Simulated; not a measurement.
# What YB4 must beat in the Y–B system

Computed with DFT PBE, scalar-relativistic, plane waves, PAW. Settings: cutoff 420 eV, Γ-centred meshes spaced at most about 0.3 Å⁻¹, and about 0.25 Å⁻¹ or finer for metals (2π included), Gaussian smearing. No spin polarisation.

Energies over the elements count from the elements' standard structures at the same level, with no fitted energy shifts.

All energies are static (0 K, no zero-point motion).

The table holds the lowest structure computed at each composition within 0.1 eV/atom of the hull, and the phase in question; other known phases may be missing.

```tsv
phase	form	source	x(B)	ΔE_f (eV/atom)
Y	element	-	0.0000	0.000
YB2	AlB2 type, P6/mmm	COD	0.6667	-0.578
YB4	P4/mbm	Materials Project, matches COD	0.8000	?
YB6	Pm-3m	COD	0.8571	-0.406
YB12	Fm-3m	Materials Project, matches COD	0.9231	-0.249
B	element	-	1.0000	0.000
```

Q: Below what formation energy would YB4 be stable against the other rows?

A: The lowest mixture at x = 0.8000 joins YB2 (x = 0.6667) and YB6 (x = 0.8571). The lever rule gives a share t = (0.8000 − 0.6667)/(0.8571 − 0.6667) = 0.700 of the atoms in YB6, so the tie line stands at -0.578 + 0.700 × (-0.406 − (-0.578)) = -0.458 eV/atom.

Q: What does the calculation give, and what follows?

A: The cell (P4/mbm; a = 7.103 Å, c = 4.021 Å) has -0.601 eV/atom, 143 meV/atom below the line. So it is stable against the phases computed.
